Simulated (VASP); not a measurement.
# CsAu: single point with PBEsol

The system is CsAu.

```
Cs Au
1.0
     4.16417    0.00000    0.00000
     0.00000    4.16417    0.00000
     0.00000    0.00000    4.16417
Cs Au
1 1
Direct
  0.49307 0.49307 0.49307
  0.00000 0.00000 0.00000
```

The cell isn't the ideal one: all Cs atoms moved +0.050 Å, as atom 1 towards its neighbour atom 2 (Au) at 3.606 Å.

```json
{
  "Program": "VASP 6.6.1",
  "Task": "single point",
  "Functional": "PBEsol",
  "Potentials or basis": "VASP PAW PBE potentials, release 64 (Cs_sv, Au)",
  "Cutoff": "520 eV",
  "k mesh": "8 × 8 × 8",
  "Occupations": "gaussian, width 0.05 eV",
  "Spin": "no spin polarisation",
  "Dipole correction": "no",
  "Further INCAR settings": "ALGO = Normal; EDIFF = 1e-06; NBANDS = 17"
}
```

* Pressure: 0.0 GPa
* Largest force: 0.053 eV/Å
* Band gap on the k mesh: 0.77 eV, indirect (least direct gap 1.31 eV)

Forces in eV/Å, atoms in the order of the input:
```
Cs   0.031  0.031  0.031
Au  -0.031 -0.031 -0.031
```

Levels at points of the mesh, in eV from the valence-band top:
```csv
k point,band 6,band 7,band 8,band 9,band 10,band 11,band 12,band 13,band 14,band 15
"(0.00, 0.00, 0.00)",-2.75,-2.75,-2.27,-2.27,-2.27,3.94,3.94,6.76,6.76,6.76
"(0.50, 0.00, 0.00)",-2.27,-2.23,-2.22,-2.22,-0.87,0.77,3.86,4.42,4.42,8.28
"(0.50, 0.50, 0.00)",-2.61,-2.46,-2.46,-2.01,-1.28,3.60,3.60,4.48,6.88,6.89
"(0.50, 0.50, 0.50)",-2.20,-2.20,-2.00,-2.00,0.00,1.31,1.31,1.32,9.52,9.53
```

It took 61 s on 1 thread of Intel(R) Xeon(R) Platinum 8375C CPU @ 2.90GHz (Ice Lake), with other jobs on the host, peak memory 0.23 GiB.

Caveat: the PAW data sets were made with another functional, which shifts forces and pressure a little; spin-orbit coupling is left out, which moves the levels of the heavy elements. A k mesh can miss the band edges.
